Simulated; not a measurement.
## Symmetry broken, then relaxed in KNbO3

Level of theory: DFT PBE, scalar-relativistic, plane waves, PAW. Cutoff 420 eV, Γ-centred 6×6×6 k-points, Gaussian smearing of 0.05 eV. No spin polarisation. Energies are free energies at this smearing, counted from the undisturbed cell; pressure is positive in compression.

The undisturbed cell (relaxed at this level; it needn't be the usual structure):

```
K Nb O
1.0
     4.02650    0.00000    0.00000
     0.00000    4.02650    0.00000
     0.00000    0.00000    4.02650
K Nb O
1 1 3
Direct
  0.00000 0.00000 0.00000
  0.50000 0.50000 0.50000
  0.00000 0.50000 0.50000
  0.50000 0.00000 0.50000
  0.50000 0.50000 0.00000
```

The atoms are displaced (Å, in the unstrained cell):

```tsv
atom	ux	uy	uz
K1	-0.082	-0.013	-0.019
Nb2	-0.272	0.518	-0.264
O3	0.116	-0.259	0.235
O4	-0.045	-0.147	-0.484
O5	0.283	-0.098	0.532
```

Cell and atoms are then relaxed.

Task: Does the relaxation return to the undisturbed structure?

Result: No. It ends 14.4 meV/atom below it. The disturbance itself cost 2574.6 meV/atom. The final space group reads R3m (tolerance 0.05 Å) and the volume changes by 2.80 %.

Final structure:

```
K Nb O
1.0
     4.06261   -0.00713    0.00715
    -0.00713    4.06422   -0.00726
     0.00715   -0.00726    4.06449
K Nb O
1 1 3
Direct
  0.99119 0.00893 0.99106
  0.47796 0.52226 0.47770
  0.01398 0.49142 0.50858
  0.50845 0.98586 0.50849
  0.50843 0.49153 0.01417
```

The relaxation, step by step (energy from the first step; small jumps at an unchanged geometry come where the plane waves are selected anew for the new cell):

```csv
step,ΔE (meV/atom),largest force component (eV/Å),pressure (GPa)
1,0.0,39.005,95.35
2,-2016.5,9.533,19.81
3,-2418.5,3.561,-1.10
4,-2539.2,0.820,-7.05
5,-2584.4,0.440,2.48
6,-2587.1,0.131,-0.27
7,-2587.3,0.035,0.14
8,-2587.4,0.040,-0.12
9,-2587.4,0.052,-0.16
10,-2587.6,0.002,0.01
11,-2587.6,0.056,0.18
12,-2587.6,0.004,0.04
13,-2587.6,0.001,0.00
14,-2588.9,0.001,0.18
15,-2588.9,0.001,0.01
16,-2588.9,0.001,0.02
```

Symmetry holds off the tilts and polar distortions that many cubic perovskites undergo.

Cost: 3 runs of about 7.6 core-minutes in all, on Arm Neoverse V1 (shared hosts).